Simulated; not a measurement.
YbSi2:

```
CELL_PARAMETERS angstrom
3.77100 0.00000 0.00000
-1.88550 3.26578 0.00000
0.00000 0.00000 4.09800
ATOMIC_POSITIONS crystal
Yb 0.00000 0.00000 0.00000
Si 0.66667 0.33333 0.50000
Si 0.33333 0.66667 0.50000
```

Base run:

```yaml
Program: an electronic-structure code
Functional: PBEsol
Potentials_or_basis: built-in PAW
Cutoff: 420 eV
Density_cutoff: 1680 eV
k_mesh: 8 × 8 × 7
Occupations: fermi-dirac, width 0.05 eV
Spin: collinear spin, ferromagnetic start
Starting_moments: "[1.0, 0.0, 0.0] μB"
Hubbard_terms: Yb f U = 6 eV
```

Its results: band gap on the k mesh none (metal or under the smearing width); pressure 14.0 GPa; net moment 0.00 μB per cell.

Problem. The run is repeated on the same cell with these changes: hubbard terms from Yb f U = 6 eV to Yb f U = 3 eV. What comes out?

Solution. Band gap on the k mesh none (metal or under the smearing width); pressure 12.6 GPa; net moment 0.00 μB per cell.

Caveats: the magnetic or orbital state may not be the lowest; spin-orbit coupling is left out, which moves the levels of the heavy elements; the PAW data sets come from PBE, with cores solved anew for the run's functional, which leaves a small shift of forces and pressure.

Not every run made on this cell is shown here.

Run times: of two timed runs behind this (inputs of 3 atoms), the shorter took 2.5 min of wall time and the longer 2.6 min, on 2 threads of Intel Xeon at 2.5 GHz (Skylake/Cascade Lake). Launch command: `dft run input.yaml --threads 2 --pin off --max-ram 5632MiB --backend cpu --events-out ev --progress --plain --runs-dir out`. The hosts were shared, and the program was a development build.
